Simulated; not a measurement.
# LaTiO3 (Pm-3m): settings compared, part 2 of 2

**3. Relaxation of cell and atoms, PBEsol+U**

Contents of input.yaml:

```yaml
crystal:
  lattice:
    - [3.92, 0.0, 0.0]
    - [0.0, 3.92, 0.0]
    - [0.0, 0.0, 3.92]
  atoms:
    - { symbol: La, position: [0.0, 0.0, 0.0] }
    - { symbol: Ti, position: [0.5, 0.5, 0.5] }
    - { symbol: O, position: [0.5, 0.0, 0.5] }
    - { symbol: O, position: [0.0, 0.5, 0.5] }
    - { symbol: O, position: [0.5, 0.5, 0.0] }
hamiltonian:
  xc: pbesol
  pseudopotentials: { kind: paw }
  hubbard:
    sites:
      - { species: La, l: f, u_eff: 1.0 }
      - { species: Ti, l: d, u_eff: 1.0 }
kpoints:
  mp_grid: { grid: [7, 7, 7] }
scf:
  occupations: { method: fermi_dirac, width: 0.05 }
output:
  forces: true
  stress: true
  eigenvalues: true
relax:
  f_tol: 0.01
  max_steps: 40
  cell: { stress_tol: 0.05 }
```

Potentials or basis: built-in PAW.

Started as:

```console
$ dft run input.yaml --threads 2 --pin off --max-ram 5632MiB --backend cpu --events-out ev --progress --plain --runs-dir out
```

The program printed:

```text
Warning: RAYON_NUM_THREADS=2 ignored (pool sized by the plan → 2); use --threads N
La: projections on atomic orbitals take those of the free atom [Kr 4d10] 4f0 5s2 5p6 5d1 6s2, of charge +0.00 (hamiltonian.pseudopotentials.projection_atoms); the dataset's partial waves leave at most 1.9e-5 of an orbital's norm unspanned inside its sphere
Ti: projections on atomic orbitals take those of the free atom [Ne] 3s2 3p6 3d2 4s2, of charge +0.00 (hamiltonian.pseudopotentials.projection_atoms); the dataset's partial waves leave at most 4.1e-7 of an orbital's norm unspanned inside its sphere
O: projections on atomic orbitals take those of the free atom [He] 2s2 2p4, of charge +0.00 (hamiltonian.pseudopotentials.projection_atoms); the dataset's partial waves leave at most 1.9e-8 of an orbital's norm unspanned inside its sphere
Engine: dft, x86_64-unknown-linux-gnu
Pseudopotentials: kind: paw
Pseudopotential: La, paw, valence charge 11, recommended cutoff 420 eV (normal), La.paw
Pseudopotential: Ti, paw, valence charge 12, recommended cutoff 420 eV (normal), Ti.paw
Pseudopotential: O, paw, valence charge 6, recommended cutoff 420 eV (normal), O.paw
Functional definition: PBEsol
  exchange = pbesol_x
  correlation = pbesol_c
Crystal: 5 atoms, lattice volume = 60.236 Å³
Basis set: ecut = 420 eV, 1189 PW (Γ), exchange–correlation on 54×54×54 points (8 copies of the dense FFT grid, shifted against one another)
Bands: 26, of which v1, the nominal top of the filled ones, is band 21 counted from 1 (20 counted from 0)
Symmetry: 48 space group operations
Space group: Pm-3m (ITA 221), of the structure as read, at distance tolerance 3.9e-5 Å
k-points: 20 of 343
Non-local potential: La, projectors of the file, l = 0: 3, l = 1: 2, l = 2: 2, l = 3: 3
Non-local potential: Ti, projectors of the file, l = 0: 3, l = 1: 2, l = 2: 3, l = 3: 1
Non-local potential: O, projectors of the file, l = 0: 2, l = 1: 2, l = 2: 1
PAW form: soft (Blöchl's): semilocal exchange-correlation on the pseudo side does not see the compensation charge
PAW frozen core: La, regenerated for the run's functional, and the local potential with it (the file was generated under x = pbe(κ = 0.804, μ = 0.2195149727645171), c = pbe(β = 0.06672455060314922))
PAW frozen core: Ti, regenerated for the run's functional, and the local potential with it (the file was generated under x = pbe(κ = 0.804, μ = 0.2195149727645171), c = pbe(β = 0.06672455060314922))
PAW frozen core: O, regenerated for the run's functional, and the local potential with it (the file was generated under x = pbe(κ = 0.804, μ = 0.2195149727645171), c = pbe(β = 0.06672455060314922))
PAW one-centre angular grid: La, 590 points (default); XC on 64 Gauss nodes
PAW one-centre angular grid: Ti, 590 points (default); XC on 64 Gauss nodes
PAW one-centre angular grid: O, 110 points (default); XC on 64 Gauss nodes
Initial density: superposition of atomic densities (chi_scale 0.1, normalization cell, long waves kept (reshape's long-wave potential 0.00 eV rms))
Initial wavefunctions: pseudopotential atomic-orbital guess
Functional: x = pbesol(κ = 0.804, μ = 0.12345679012345678), c = pbesol(β = 0.046)
SCF iter   1: F=—  HF=-10325.501255 eV  |F-HF|=—  |Δ(HF+E_count)|=         —  Δρ=5.65e-2  dr2=1.39e0  ethr=3.10e-3  ⟨swp⟩=4.2  Hψ=2083  notcnv=0
preconditioner: auto → Kerker (q_TF=auto, 2.559 Å⁻¹)  [metal: Δε(μ)=0.067 eV  Ē_g=10.892 eV  σ=0.050 eV  W_gap=0.29  n_scr=18 (ndim 8)  ℏωp=26.6 eV  f_vac=0.000  D(μ)=1.89/eV (n_scr^D=18)]
SCF iter   2: F=—  HF=-10325.379606 eV  |F-HF|=—  |Δ(HF+E_count)|=   1.22e-1  Δρ=2.07e-2  dr2=2.01e-1  ethr=3.10e-3  ⟨swp⟩=2.5  Hψ=979  notcnv=0
SCF iter   3: F=—  HF=-10325.407931 eV  |F-HF|=—  |Δ(HF+E_count)|=   2.83e-2  Δρ=1.27e-2  dr2=7.04e-2  ethr=4.91e-4  ⟨swp⟩=2.5  Hψ=621  notcnv=0
SCF iter   4: F=—  HF=-10325.417960 eV  |F-HF|=—  |Δ(HF+E_count)|=   1.00e-2  Δρ=1.87e-3  dr2=2.02e-3  ethr=1.72e-4  ⟨swp⟩=3.7  Hψ=993  notcnv=0
SCF iter   5: F=—  HF=-10325.418882 eV  |F-HF|=—  |Δ(HF+E_count)|=   9.22e-4  Δρ=6.08e-4  dr2=1.72e-4  ethr=4.92e-6  ⟨swp⟩=2.7  Hψ=931  notcnv=0
[... 49 lines left out ...]
SCF iter   2: F=—  HF=-10325.421286 eV  |F-HF|=—  |Δ(HF+E_count)|=   1.90e-8  Δρ=2.55e-6  dr2=3.19e-9  ethr=1.67e-11  ⟨swp⟩=2.5  Hψ=993  notcnv=0
SCF iter   3: F=—  HF=-10325.421286 eV  |F-HF|=—  |Δ(HF+E_count)|=  4.51e-10  Δρ=1.74e-6  dr2=1.78e-9  ethr=7.78e-12  ⟨swp⟩=2.4  Hψ=866  notcnv=0
SCF iter   4: F=—  HF=-10325.421286 eV  |F-HF|=—  |Δ(HF+E_count)|=  2.27e-10  Δρ=3.49e-7  dr2=5.41e-11  ethr=4.35e-12  ⟨swp⟩=2.2  Hψ=784  notcnv=0
SCF iter   5: F=-10325.421286 eV  HF=-10325.421286 eV  |F-HF|=3.64e-12  |Δ(HF+E_count)|=  2.36e-11  Δρ=1.13e-7  dr2=5.93e-12  ethr=1.00e-12  ⟨swp⟩=4.8  Hψ=1956  notcnv=0
SCF 6 converged in 5 iterations: F = -10325.421286 eV  dr2 = 5.93e-12
relax step   6: F+E_penalty+E_count = -10325.42128586 eV  Δ(F+E_penalty+E_count) = -8.458e-10 eV  max|allowed force component| = 4.404e-30 eV/Å  Δτ_max = 0.0000 Å  P = -0.001 GPa  Ω = 59.767 Å³  stress off target by 1.49e-3 GPa  SCF on the basis re-selected at this cell (its energy is not comparable with the rows above)  (5 SCF iters)
basis re-selected at this cell: Δ(F+E_penalty+E_count) = -8.458e-10 eV, ΔP = -0.001 GPa vs the last step (what re-selecting the basis moved, of the pressure what is left beyond the Pulay correction that the steps carried, after the strain that the cell walked since its last selection, with what the two solves' SCF thresholds leave and, on support functions, any second-order correction that the steps lacked; it is no measure of the basis error at this ecutwfc). This SCF's stress stands 1.49e-3 GPa from its target on what of the cell is left free (relax.cell.stress_tol is 5.00e-2 GPa) and its largest allowed force component is 4.40e-30 eV/Å (relax.f_tol is 1.00e-2 eV/Å): within both
SCF converged after 5 iterations
Free energy (F): -10325.421286 eV
Harris-Foulkes:  -10325.421286 eV  (|F-HF|=3.64e-12)
Internal energy: -10325.408774 eV  (E = F + TS)
E sigma→0 (E₀):  -10325.415030 eV
Entropy (-TS):   -0.012512 eV (-2.502 meV/atom)
Fermi energy:    15.509697 eV
--- Per-component energies (eV) ---
  E_band       = -89.727822
  E_kinetic    = 993.272934
  E_local      = -2028.799408  (includes V_loc(G=0)·N_el)
  E_nonlocal   = 249.862457
  E_hartree    = 795.663259
  E_xc         = -456.946134
  E_vxc        = -553.820408  (∫ρ·V_xc dr)
  E_hubbard    = 1.078796  (on-site DFT+U / exact-exchange correction)
  E_vhub       = 0.753336  (the Hubbard potential's part of the band-sum identity)
  E_paw        = -6808.421062  (= ΣΔE_a)
  E_vpaw       = -342.330783  (= ΣTr[D̂ρ^β])
  E_aug_tail   = 0.007533  (compensation charges beyond the density's cutoff)
  E_ewald      = -3071.541906
  E_core_change = 0.414757  (= ΣΔE_core)
  E_smearing   = -0.012512  (= −TS)
  E_closure    = 0.000000  (closes the sum)
  Σ components = -10325.421286   (vs F -10325.421286, Δ=0.00e0)
--- Forces (eV/Å), atoms counted from 1 ---
  atom   1  La    -0.00000000     0.00000000     0.00000000
  atom   2  Ti     0.00000000    -0.00000000    -0.00000000
  atom   3  O      0.00000000     0.00000000     0.00000000
  atom   4  O     -0.00000000     0.00000000    -0.00000000
  atom   5  O      0.00000000    -0.00000000     0.00000000
  max |Σ_I F_I| component: 2.88e-30 eV/Å
--- Stress (GPa, compression-positive) ---
       -0.001494       0.000000      -0.000000
        0.000000      -0.001494       0.000000
       -0.000000       0.000000      -0.001494
  P = ⅓ Tr σ = -0.0015 GPa (-0.015 kbar)
--- Band table (eV; the first three rows and the last of 20) ---
  k-point 0: bands = ["-42.6078", "-19.0795", "-19.0795", "-19.0795", "-18.5914", "-5.3139", "-4.3764", "-4.3764", "-2.1498", "-2.1498", "-2.1498", "9.2884", "9.2884", "9.2884", "10.3798", "10.3798", "10.3798", "11.6987", "11.6987", "11.6987", "14.6774", "14.6774", "14.6774", "15.1427", "15.1427", "16.7786"]
  k-point 1: bands = ["-42.6075", "-19.1094", "-19.0787", "-19.0787", "-18.5666", "-5.3795", "-4.3891", "-4.3662", "-2.1319", "-2.1319", "-1.9529", "9.0530", "9.2214", "9.2214", "10.1257", "10.1708", "10.1708", "11.1320", "11.5838", "11.5838", "14.7273", "15.1116", "15.1116", "15.4558", "15.5480", "16.8133"]
  k-point 2: bands = ["-42.6066", "-19.1702", "-19.0770", "-19.0770", "-18.5167", "-5.6087", "-4.3432", "-4.2489", "-2.0911", "-2.0911", "-1.5854", "8.5308", "9.0142", "9.0142", "9.6507", "9.8463", "9.8463", "10.1269", "11.3778", "11.3778", "14.8442", "15.9724", "15.9724", "16.1256", "16.3320", "16.9224"]
  k-point 19: bands = ["-42.6029", "-19.1597", "-19.1590", "-19.1590", "-18.4392", "-4.2876", "-4.1085", "-4.1085", "-2.5750", "-2.5750", "-2.4029", "7.5154", "8.3954", "8.3954", "8.5692", "8.7394", "8.7394", "11.4923", "11.4923", "11.5942", "16.5809", "16.5809", "16.6302", "16.8253", "16.9473", "16.9473"]
Occupation matrices written to <dir>
--- Relaxed structure (4 steps of the walk, 4 accepted, 2 SCFs on fresh bases) ---
  F+E_penalty+E_count = -10325.42128586 eV   max|allowed force component| = 4.404e-30 eV/Å   (the final SCF, on the basis selected at the relaxed cell)
  cell:  # Å, volume = 59.7668 Å³
    - [3.9097890967289137, 7.061743129419864e-34, -3.2098832406453924e-35]
    - [7.061743129419864e-34, 3.9097890967289137, 3.209883240645393e-35]
    - [6.419766481290786e-35, 3.209883240645393e-35, 3.9097890967289137]
  atoms:
    - { symbol: La, position: [2.558899267148966e-36, -1.381805604263914e-36, -2.175064377012167e-37] }
    - { symbol: Ti, position: [0.5, 0.5, 0.5] }
    - { symbol: O, position: [0.5, 3.4545140106531006e-37, 0.5] }
    - { symbol: O, position: [-1.2794496338761797e-37, 0.5, 0.5] }
    - { symbol: O, position: [0.5, 0.5, 1.0235597068603246e-37] }
```

It took 6.2 s on 2 threads of Intel Xeon 6975P-C (Granite Rapids), shared host; peak memory 0.45 GiB.

What came out:

```
Free energy                            : -10325.4213 eV
Relaxed volume                         : 11.95 Å³/atom
Relaxed cell                           : a = 3.910 Å, b = 3.910 Å, c = 3.910 Å, α = 90.00°, β = 90.00°, γ = 90.00°
Space group after relaxing (to 0.05 Å) : Pm-3m (No. 221)
Energy gained by relaxing              : 0.5 meV/atom
Ionic steps                            : 6
Pressure after relaxing                : 0.0 GPa
Band gap on the k mesh                 : none (metal or under the smearing width)
```

Step by step:
| step | energy change (eV) | largest force (eV/Å) | volume (Å³) |
| --- | --- | --- | --- |
| 1 | 0.0000 | 0.0000 | 60.24 |
| 2 | -0.0041 | 0.0000 | 59.76 |
| 3 | -0.0040 | 0.0000 | 59.78 |
| 4 | -0.0023 | 0.0000 | 59.78 |
| 5 | -0.0023 | 0.0000 | 59.77 |
| 6 | -0.0023 | 0.0000 | 59.77 |

Final structure:
```xyz
5
Lattice="3.9098 0.0000 0.0000 0.0000 3.9098 0.0000 0.0000 0.0000 3.9098" Properties=species:S:1:pos:R:3 pbc="T T T"
La    0.0000    0.0000    0.0000
Ti    1.9549    1.9549    1.9549
O     1.9549    0.0000    1.9549
O     0.0000    1.9549    1.9549
O     1.9549    1.9549    0.0000
```

Eigenvalues of the final occupation matrices:
| site | spin | trace | eigenvalues |
| --- | --- | --- | --- |
| site 1 | 1 | 0.14 | 0.01 0.01 0.01 0.02 0.02 0.02 0.04 |
| site 2 | 1 | 1.27 | 0.25 0.25 0.25 0.25 0.25 |

Caveat: the magnetic or orbital state may not be the lowest; the plane-wave basis is chosen anew once the cell has moved, so the energies of steps on either side of that aren't comparable; the pressure holds a Pulay correction of +0.6 GPa for the finite cutoff; an odd number of electrons without spin polarisation forces a metal; a magnetic or distorted state may lie lower; U without spin polarisation on a metal has little footing; the PAW data sets come from PBE, with cores solved anew for the run's functional, which leaves a small shift of forces and pressure. The run has no spin-orbit coupling, so splittings on La are missing.
